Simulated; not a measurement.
InBi:

```xyz
4
Lattice="4.9589 0.0000 0.0000 0.0000 4.9589 0.0000 0.0000 0.0000 4.8396" Properties=species:S:1:pos:R:3 pbc="T T T"
Bi    2.4794    0.0000    2.9434
Bi    0.0000    2.4794    1.8962
In    2.4794    2.4794    0.0000
In    0.0000    0.0000    0.0000
```

```yaml
Program: an electronic-structure code
Task: relaxation of cell and atoms
Functional: PBEsol
Potentials_or_basis: built-in PAW
Cutoff: "420 eV (not typed: the program's choice for these potentials)"
k_mesh: 6 × 6 × 6
Occupations: fermi-dirac, width 0.05 eV
Spin: no spin polarisation
```

At the start: volume 29.75 Å³/atom.

**Question.** How do energy, volume and symmetry change on relaxing?

**Answer.** It ends after 4 steps and the volume is 29.17 Å³/atom (-2.0 %); space group P4/nmm (No. 129, to 0.05 Å).

Step by step:
```tsv
step	energy change (eV)	largest force (eV/Å)	volume (Å³)
1	0.0000	0.0237	119.01
2	-0.0082	0.0220	116.13
3	-0.0085	0.0006	116.67
4	-0.0081	0.0006	116.67
```

Final structure:
```
Bi In
1.0
     4.91032    0.00000    0.00000
     0.00000    4.91032    0.00000
     0.00000    0.00000    4.83869
Bi In
2 2
Direct
  0.50000 0.00000 0.60435
  0.00000 0.50000 0.39565
  0.50000 0.50000 0.00000
  0.00000 0.00000 0.00000
```

Caveat: the plane-wave basis is chosen anew once the cell has moved, so the energies of steps on either side of that aren't comparable; the PAW data sets come from PBE, with cores solved anew for the run's functional, which leaves a small shift of forces and pressure.

Time and hardware: the PBEsol cell relaxation behind this (4 atoms in its input) took 4.5 s on 2 threads of AMD EPYC 9R45 (Zen 5), with a peak memory of 0.62 GiB. The command was `dft run input.yaml --threads 2 --pin off --max-ram 5632MiB --backend cpu --events-out ev --progress --plain --runs-dir out`. The host was shared, and the program was a development build.
